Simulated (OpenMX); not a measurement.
# SnO (P1) in OpenMX: convergence with criterion

Aim: find how far criterion must go before the results for SnO settle, at LDA. This setting moves, with any that are tied to it; all else stays.

Program: OpenMX 3.8.5. These are calculated values, not measurements. Logs are shortened: lines on timing, memory, paths and dates and some standing lists are left out, and cuts for length are marked.

### Step 1. The cell of the first run

The typed cell holds 4 atoms: a = 3.814 Å, b = 3.814 Å, c = 4.887 Å, α = 90.00°, β = 90.00°, γ = 90.00°.

The cell is a database's computed one.

The cell isn't the ideal one: atoms moved at random, drawn with an rms of 0.02 Å.

### Step 2. With criterion 1.0e-3

SnO.dat

```
System.CurrrentDirectory             ./
System.Name                          SnO
DATA.PATH                            ./DFT_DATA13
level.of.stdout                      1
level.of.fileout                     0
Species.Number                       2
<Definition.of.Atomic.Species
  Sn  Sn7.0-s3p2d1           Sn_CA13
  O   O6.0-s2p2              O_CA13
Definition.of.Atomic.Species>

Atoms.Number                         4
Atoms.SpeciesAndCoordinates.Unit     Ang
<Atoms.SpeciesAndCoordinates
    1  Sn    1.9152415532    0.0274776741    3.7138879529   7.000  7.000
    2  Sn    0.0024407649    1.8956506008    1.1549633155   7.000  7.000
    3  O     0.0086227649    0.0018076915    0.0113180912   3.000  3.000
    4  O     1.8883626293    1.8814865368   -0.0216930081   3.000  3.000
Atoms.SpeciesAndCoordinates>

Atoms.UnitVectors.Unit               Ang
<Atoms.UnitVectors
     3.8136952200    0.0000000000    0.0000000000
     0.0000000000    3.8136952200    0.0000000000
     0.0000000000    0.0000000000    4.8869133000
Atoms.UnitVectors>

scf.XcType                           LDA
scf.SpinPolarization                 off
scf.ElectronicTemperature            580.226
scf.energycutoff                     500.0
scf.maxIter                          100
scf.EigenvalueSolver                 band
scf.Kgrid                            5 5 5
scf.Mixing.Type                      rmm-diisk
scf.Init.Mixing.Weight               0.05
scf.Min.Mixing.Weight                0.001
scf.Max.Mixing.Weight                0.3
scf.Mixing.History                   25
scf.Mixing.StartPulay                8
scf.criterion                        1.0e-3
scf.stress.tensor                    on
MD.Type                              nomd
```

Potentials or basis: OpenMX 2013 LDA set, Sn7.0-s3p2d1, O6.0-s2p2, grid cutoff 500 Ry.

On the command line:

```bash
> openmx SnO.dat -nt 1 > SnO.std
```

Run time: 65 s. Hardware: 1 thread of Intel Xeon 6975P-C (Granite Rapids), shared host; peak memory 0.99 GiB.

Results:

| Property | Result |
| --- | --- |
| Free energy | -4750.2948 eV |
| Pressure | 1.7 GPa |
| Largest force | 0.887 eV/Å |
| Band gap on the k mesh | 0.55 eV, indirect (least direct gap 1.55 eV) |
| Mulliken charges | Sn +0.60; O -0.60 e |

### Step 3. With criterion 1.0e-4

SnO.dat, as its differences from that of step 2:

```diff
@@ -40,3 +40,3 @@
 scf.Mixing.StartPulay                8
-scf.criterion                        1.0e-3
+scf.criterion                        1.0e-4
 scf.stress.tensor                    on
```

Potentials or basis: OpenMX 2013 LDA set, Sn7.0-s3p2d1, O6.0-s2p2, grid cutoff 500 Ry.

On the command line:

```bash
> openmx SnO.dat -nt 1 > SnO.std
```

Run time: 66 s. Hardware: 1 thread of Intel Xeon 6975P-C (Granite Rapids), shared host; peak memory 0.99 GiB.

What came out:

```
Free energy            : -4750.2950 eV
Pressure               : 1.7 GPa
Largest force          : 0.887 eV/Å
Band gap on the k mesh : 0.55 eV, indirect (least direct gap 1.55 eV)
Mulliken charges       : Sn +0.60; O -0.60 e
```

### Step 4. With criterion 1.0e-5

SnO.dat, as its differences from that of step 3:

```diff
@@ -40,3 +40,3 @@
 scf.Mixing.StartPulay                8
-scf.criterion                        1.0e-4
+scf.criterion                        1.0e-5
 scf.stress.tensor                    on
```

On the command line:

```bash
> openmx SnO.dat -nt 1 > SnO.std
```

Wall time 67 s (1 thread of Intel Xeon 6975P-C (Granite Rapids), shared host); peak memory 0.98 GiB.

What came out:

```
Free energy            : -4750.2950 eV
Pressure               : 1.7 GPa
Largest force          : 0.887 eV/Å
Band gap on the k mesh : 0.55 eV, indirect (least direct gap 1.55 eV)
Mulliken charges       : Sn +0.60; O -0.60 e
```

### Step 5. With criterion 1.0e-6

SnO.dat, as its differences from that of step 4:

```diff
@@ -40,3 +40,3 @@
 scf.Mixing.StartPulay                8
-scf.criterion                        1.0e-5
+scf.criterion                        1.0e-6
 scf.stress.tensor                    on
```

On the command line:

```bash
> openmx SnO.dat -nt 1 > SnO.std
```

Run time: 67 s. Hardware: 1 thread of Intel Xeon 6975P-C (Granite Rapids), shared host; peak memory 0.99 GiB.

What came out:

- Free energy: -4750.2950 eV
- Pressure: 1.7 GPa
- Largest force: 0.887 eV/Å
- Band gap on the k mesh: 0.55 eV, indirect (least direct gap 1.55 eV)
- Mulliken charges: Sn +0.60; O -0.60 e

### Step 6. With criterion 1.0e-7

SnO.dat, as its differences from that of step 5:

```diff
@@ -40,3 +40,3 @@
 scf.Mixing.StartPulay                8
-scf.criterion                        1.0e-6
+scf.criterion                        1.0e-7
 scf.stress.tensor                    on
```

Potentials or basis: OpenMX 2013 LDA set, Sn7.0-s3p2d1, O6.0-s2p2, grid cutoff 500 Ry.

On the command line:

```bash
> openmx SnO.dat -nt 1 > SnO.std
```

Wall time 73 s (1 thread of Intel Xeon 6975P-C (Granite Rapids), shared host); peak memory 0.99 GiB.

Results:

| Quantity | Value |
| --- | --- |
| Free energy | -4750.2950 eV |
| Pressure | 1.7 GPa |
| Largest force | 0.887 eV/Å |
| Band gap on the k mesh | 0.55 eV, indirect (least direct gap 1.55 eV) |
| Mulliken charges | Sn +0.60; O -0.60 e |

### Step 7. With criterion 1.0e-8

SnO.dat, as its differences from that of step 6:

```diff
@@ -40,3 +40,3 @@
 scf.Mixing.StartPulay                8
-scf.criterion                        1.0e-7
+scf.criterion                        1.0e-8
 scf.stress.tensor                    on
```

On the command line:

```bash
> openmx SnO.dat -nt 1 > SnO.std
```

Wall time 77 s (1 thread of Intel Xeon 6975P-C (Granite Rapids), shared host); peak memory 0.99 GiB.

Results:

```yaml
Free_energy: -4750.2950 eV
Pressure: 1.7 GPa
Largest_force: 0.887 eV/Å
Band_gap_on_the_k_mesh: 0.55 eV, indirect (least direct gap 1.55 eV)
Mulliken_charges: Sn +0.60; O -0.60 e
```

### Step 8. With criterion 1.0e-9

SnO.dat, as its differences from that of step 7:

```diff
@@ -40,3 +40,3 @@
 scf.Mixing.StartPulay                8
-scf.criterion                        1.0e-8
+scf.criterion                        1.0e-9
 scf.stress.tensor                    on
```

On the command line:

```bash
> openmx SnO.dat -nt 1 > SnO.std
```

It took 78 s on 1 thread of Intel Xeon 6975P-C (Granite Rapids), shared host; peak memory 0.98 GiB.

What came out:

```yaml
Free_energy: -4750.2950 eV
Pressure: 1.7 GPa
Largest_force: 0.887 eV/Å
Band_gap_on_the_k_mesh: 0.55 eV, indirect (least direct gap 1.55 eV)
Mulliken_charges: Sn +0.60; O -0.60 e
```

### Step 9. With criterion 1.0e-10

SnO.dat, as its differences from that of step 8:

```diff
@@ -40,3 +40,3 @@
 scf.Mixing.StartPulay                8
-scf.criterion                        1.0e-9
+scf.criterion                        1.0e-10
 scf.stress.tensor                    on
```

Potentials or basis: OpenMX 2013 LDA set, Sn7.0-s3p2d1, O6.0-s2p2, grid cutoff 500 Ry.

On the command line:

```bash
> openmx SnO.dat -nt 1 > SnO.std
```

SnO.out:

```text
Required cutoff energy (Ryd) for 3D-grids = 500.0000
      Used cutoff energy (Ryd) for 3D-grids = 475.0618, 475.0618, 474.0157
  Num. of grids of a-, b-, and c-axes = 50, 50, 64

  Num.Grid1.    50
  Num.Grid2.    50
  Num.Grid3.    64

  Cell_Volume =    479.648517452860 (Bohr^3)
  GridVol     =      0.002997803234 (Bohr^3)
  Cell vectors (bohr) of the grid cell (gtv)
    gtv_a =  0.144136779395,  0.000000000000,  0.000000000000
    gtv_b =  0.000000000000,  0.144136779395,  0.000000000000
    gtv_c =  0.000000000000,  0.000000000000,  0.144295735421
    |gtv_a| =  0.144136779395
    |gtv_b| =  0.144136779395
    |gtv_c| =  0.144295735421

***********************************************************

***********************************************************
                  SCF history at MD= 1
***********************************************************

   SCF=   1  NormRD=  1.000000000000  Uele= -28.615372045097
   SCF=   2  NormRD=  3.847068753892  Uele= -28.410069566600
   SCF=   3  NormRD=  3.813053297273  Uele= -28.400880400585
   SCF=   4  NormRD=  1.849891016559  Uele= -27.901756094042
   SCF=   5  NormRD=  0.751440475839  Uele= -27.646102821256
   SCF=   6  NormRD=  0.482034662950  Uele= -27.610167104477
   SCF=   7  NormRD=  0.324566004678  Uele= -27.634768604180
   SCF=   8  NormRD=  0.220042414799  Uele= -27.648153773104
   SCF=   9  NormRD=  0.022232343397  Uele= -27.653991897875
   SCF=  10  NormRD=  0.025517797453  Uele= -27.656839142616
   SCF=  11  NormRD=  0.002692193180  Uele= -27.651509668079
   SCF=  12  NormRD=  0.000108086089  Uele= -27.650766972664
   SCF=  13  NormRD=  0.000038754948  Uele= -27.650729193749
   SCF=  14  NormRD=  0.000063620519  Uele= -27.650728487568
   SCF=  15  NormRD=  0.000006649593  Uele= -27.650730196749
   SCF=  16  NormRD=  0.000001411203  Uele= -27.650731751648
   SCF=  17  NormRD=  0.000000295099  Uele= -27.650732075916
   SCF=  18  NormRD=  0.000000065676  Uele= -27.650732157457
   SCF=  19  NormRD=  0.000000010023  Uele= -27.650732175598
   SCF=  20  NormRD=  0.000000000885  Uele= -27.650732178906
   SCF=  21  NormRD=  0.000000000122  Uele= -27.650732179157
   SCF=  22  NormRD=  0.000000000023  Uele= -27.650732179202

***********************************************************
        Total energy (Hartree) at MD = 1
***********************************************************

  Uele.        -27.650732179202

  Ukin.        125.701723144312
  UH0.       -1952.582499679183
  UH1.           0.068009052208
  Una.        -103.577860327131
  Unl.         -17.760617550051
  Uxc0.        -16.341998048657
[... 166 lines left out ...]
  pz          0    0.374284092  0.374284092   0.748568184   0.000000000
   sum over m      0.826921177  0.826921177   1.653842354   0.000000000
  px          1   -0.000602497 -0.000602497  -0.001204993   0.000000000
  py          1    0.000589333  0.000589333   0.001178666   0.000000000
  pz          1   -0.007229880 -0.007229880  -0.014459759   0.000000000
   sum over m     -0.007243043 -0.007243043  -0.014486087   0.000000000
   sum over m+mul  0.819678134  0.819678134   1.639356267   0.000000000
  d3z^2-r^2   0    0.999108971  0.999108971   1.998217942   0.000000000
  dx^2-y^2    0    0.999990190  0.999990190   1.999980380   0.000000000
  dxy         0    0.999332030  0.999332030   1.998664059   0.000000000
  dxz         0    0.999478608  0.999478608   1.998957216   0.000000000
  dyz         0    0.999461063  0.999461063   1.998922126   0.000000000
   sum over m      4.997370862  4.997370862   9.994741724   0.000000000
   sum over m+mul  4.997370862  4.997370862   9.994741724   0.000000000

    2   Sn          Up spin      Down spin     Sum           Diff
            multiple
  s           0    0.874622807  0.874622807   1.749245615   0.000000000
   sum over m      0.874622807  0.874622807   1.749245615   0.000000000
  s           1    0.004436422  0.004436422   0.008872843   0.000000000
   sum over m      0.004436422  0.004436422   0.008872843   0.000000000
  s           2    0.002416814  0.002416814   0.004833629   0.000000000
   sum over m      0.002416814  0.002416814   0.004833629   0.000000000
   sum over m+mul  0.881476043  0.881476043   1.762952086   0.000000000
  px          0    0.226191711  0.226191711   0.452383423   0.000000000
  py          0    0.225570141  0.225570141   0.451140283   0.000000000
  pz          0    0.375257286  0.375257286   0.750514573   0.000000000
   sum over m      0.827019139  0.827019139   1.654038278   0.000000000
  px          1   -0.000430909 -0.000430909  -0.000861817   0.000000000
  py          1    0.000591707  0.000591707   0.001183413   0.000000000
  pz          1   -0.007271865 -0.007271865  -0.014543730   0.000000000
   sum over m     -0.007111067 -0.007111067  -0.014222134   0.000000000
   sum over m+mul  0.819908072  0.819908072   1.639816144   0.000000000
  d3z^2-r^2   0    0.999096076  0.999096076   1.998192153   0.000000000
  dx^2-y^2    0    1.000007924  1.000007924   2.000015848   0.000000000
  dxy         0    0.999331907  0.999331907   1.998663815   0.000000000
  dxz         0    0.999473096  0.999473096   1.998946193   0.000000000
  dyz         0    0.999464542  0.999464542   1.998929084   0.000000000
   sum over m      4.997373546  4.997373546   9.994747092   0.000000000
   sum over m+mul  4.997373546  4.997373546   9.994747092   0.000000000

    3    O          Up spin      Down spin     Sum           Diff
            multiple
  s           0    0.953299661  0.953299661   1.906599323   0.000000000
   sum over m      0.953299661  0.953299661   1.906599323   0.000000000
  s           1   -0.014617150 -0.014617150  -0.029234301   0.000000000
   sum over m     -0.014617150 -0.014617150  -0.029234301   0.000000000
   sum over m+mul  0.938682511  0.938682511   1.877365022   0.000000000
  px          0    0.781567999  0.781567999   1.563135998   0.000000000
  py          0    0.777470321  0.777470321   1.554940643   0.000000000
  pz          0    0.780948510  0.780948510   1.561897020   0.000000000
   sum over m      2.339986830  2.339986830   4.679973660   0.000000000
  px          1    0.009194506  0.009194506   0.018389013   0.000000000
  py          1    0.009387991  0.009387991   0.018775982   0.000000000
  pz          1    0.002980969  0.002980969   0.005961938   0.000000000
[... 6 lines left out ...]
   sum over m      0.953096319  0.953096319   1.906192639   0.000000000
  s           1   -0.014608650 -0.014608650  -0.029217299   0.000000000
   sum over m     -0.014608650 -0.014608650  -0.029217299   0.000000000
   sum over m+mul  0.938487670  0.938487670   1.876975340   0.000000000
  px          0    0.780797003  0.780797003   1.561594005   0.000000000
  py          0    0.778636749  0.778636749   1.557273498   0.000000000
  pz          0    0.780962630  0.780962630   1.561925261   0.000000000
   sum over m      2.340396382  2.340396382   4.680792764   0.000000000
  px          1    0.009280377  0.009280377   0.018560753   0.000000000
  py          1    0.009383930  0.009383930   0.018767861   0.000000000
  pz          1    0.003018661  0.003018661   0.006037321   0.000000000
   sum over m      0.021682968  0.021682968   0.043365936   0.000000000
   sum over m+mul  2.362079350  2.362079350   4.724158699   0.000000000

***********************************************************
       xyz-coordinates (Ang) and forces (Hartree/Bohr)
***********************************************************

<coordinates.forces
  4
    1    Sn     1.91524   0.02748   3.71389  -0.000547209466 -0.006450674573 -0.015984580121
    2    Sn     0.00244   1.89565   1.15496  -0.001147987815  0.002339941397  0.016819462809
    3     O     0.00862   0.00181   0.01132  -0.002345006121 -0.003111548040 -0.003259458722
    4     O     1.88836   1.88149  -0.02169   0.004177725550  0.007150149741  0.002585711840
coordinates.forces>

***********************************************************
       Fractional coordinates of the final structure
***********************************************************

     1     Sn     0.50220100000545   0.00720500001046   0.75996599999022
     2     Sn     0.00063999998930   0.49706399999106   0.23633800000094
     3      O     0.00226100000199   0.00047399999101   0.00231599999943
     4      O     0.49515300000822   0.49335000000341   0.99556100000792
```

SnO.std:

```text
*******************************************************
 Welcome to OpenMX   Ver. 3.8.5
 Copyright (C), 2002-2014, T. Ozaki
 OpenMX comes with ABSOLUTELY NO WARRANTY.
 This is free software, and you are welcome to
 redistribute it under the constitution of the GNU-GPL.
*******************************************************
[... 230 lines left out ...]
  Uzs   =       0.000000000000
  Uzo   =       0.000000000000
  Uef   =       0.000000000000
  UvdW  =       0.000000000000
  Utot  =    -174.570116618909

*******************************************************
             MD or geometry opt. at MD = 1
*******************************************************

outputting data on grids to files...

The calculation was normally finished.
```

Wall time 81 s (1 thread of Intel Xeon 6975P-C (Granite Rapids), shared host); peak memory 0.99 GiB.

Results:

```yaml
Free_energy: -4750.2950 eV
Pressure: 1.7 GPa
Largest_force: 0.887 eV/Å
Band_gap_on_the_k_mesh: 0.55 eV, indirect (least direct gap 1.55 eV)
Mulliken_charges: Sn +0.60; O -0.60 e
```

### Step 10. Summary

| criterion | energy less the tightest run, at zero smearing (meV/atom) | SCF cycles | CPU time (s) | peak memory (GiB) |
| --- | --- | --- | --- | --- |
| 1.0e-3 | 0.04 | 12 | 65 | 0.99 |
| 1.0e-4 | -0.01 | 13 | 66 | 0.99 |
| 1.0e-5 | -0.01 | 14 | 67 | 0.98 |
| 1.0e-6 | -0.01 | 14 | 67 | 0.99 |
| 1.0e-7 | 0.00 | 18 | 73 | 0.99 |
| 1.0e-8 | 0.00 | 20 | 77 | 0.99 |
| 1.0e-9 | 0.00 | 21 | 78 | 0.98 |
| 1.0e-10 | 0.00 | 22 | 81 | 0.99 |

Against the tightest run, the energy stays within 1 meV/atom from 1.0e-3 on. The tightest run that finished is the yardstick and may itself not be fully converged.

Caveats: spin-orbit coupling is left out, which moves the levels of the heavy elements; an odd mesh through Γ misses points on the zone boundary, where band edges often lie; the basis of atomic orbitals isn't converged, which shifts pressures, moduli and gaps.
